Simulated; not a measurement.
# CuSe2: the cost of one run

Method: DFT PBE+U, PAW, plane waves, scalar-relativistic; U − J = 4 eV on Cu d.

## (1) Starting point

The structure is orthorhombic, space group Pnnm (No. 58). The conventional cell has a = 5.005 Å, b = 6.182 Å, c = 3.740 Å, α = 90.00°, β = 90.00°, γ = 90.00°. Around Cu (site symmetry 2/m) lie 6 Se at 2.55 Å. Se (site symmetry m) is surrounded by 1 Se at 2.33 Å and 3 Cu at 2.55 Å.

As a file:

```xyz
6
Lattice="5.0050 0.0000 0.0000 0.0000 6.1820 0.0000 0.0000 0.0000 3.7400" Properties=species:S:1:pos:R:3 pbc="T T T"
Cu    0.0000    0.0000    0.0000
Cu    2.5025    3.0910    1.8700
Se    0.9209    2.3801    0.0000
Se    4.0841    3.8019    0.0000
Se    3.4234    0.7109    1.8700
Se    1.5816    5.4711    1.8700
```

Labels such as Se6 number the atoms in the order of the input file.

First come: parallel moments, plain SCF; opposed moments +-, plain SCF; no spin polarisation; spin on, no moments given (the program may seed its own), plain SCF. Further starts follow from what these give.

A plain SCF has the search for lower states switched off and ends at the first converged state. Ends within 0.2 meV/atom and 0.1 μB count as one state.

The total moment includes the space between the atomic spheres.

## (2) Parallel moments, plain SCF

Input file input.yaml:

```yaml
crystal:
  lattice:
    - [5.005, 0.0, 0.0]
    - [0.0, 6.182, 0.0]
    - [0.0, 0.0, 3.74]
  atoms:
    - { symbol: Cu, position: [0.0, 0.0, 0.0], spin: 1.0 }
    - { symbol: Cu, position: [0.5, 0.5, 0.5], spin: 1.0 }
    - { symbol: Se, position: [0.184, 0.385, 0.0] }
    - { symbol: Se, position: [0.816, 0.615, 0.0] }
    - { symbol: Se, position: [0.684, 0.115, 0.5] }
    - { symbol: Se, position: [0.316, 0.885, 0.5] }
magnetization:
  spin_polarized: true
hamiltonian:
  xc: pbe
  pseudopotentials: { kind: paw }
  hubbard: { sites: [{ species: Cu, l: d, u_eff: 4.0 }] }
basis:
  ecutwfc: 420
kpoints:
  mp_grid: { grid: [4, 4, 6] }
scf:
  occupations: { method: gaussian, width: 0.03 }
  lower_state_search: "off"
output:
  forces: true
  stress: true
```

Command:

```console
$ dft run input.yaml --threads 2 --pin off --max-ram 5120MiB --backend cpu --events-out ev --progress --plain --runs-dir out
```

What time and memory should one allow on 2 threads of AMD EPYC (Zen 3), shared host?

About 52 s, with a peak of 0.8 GiB.
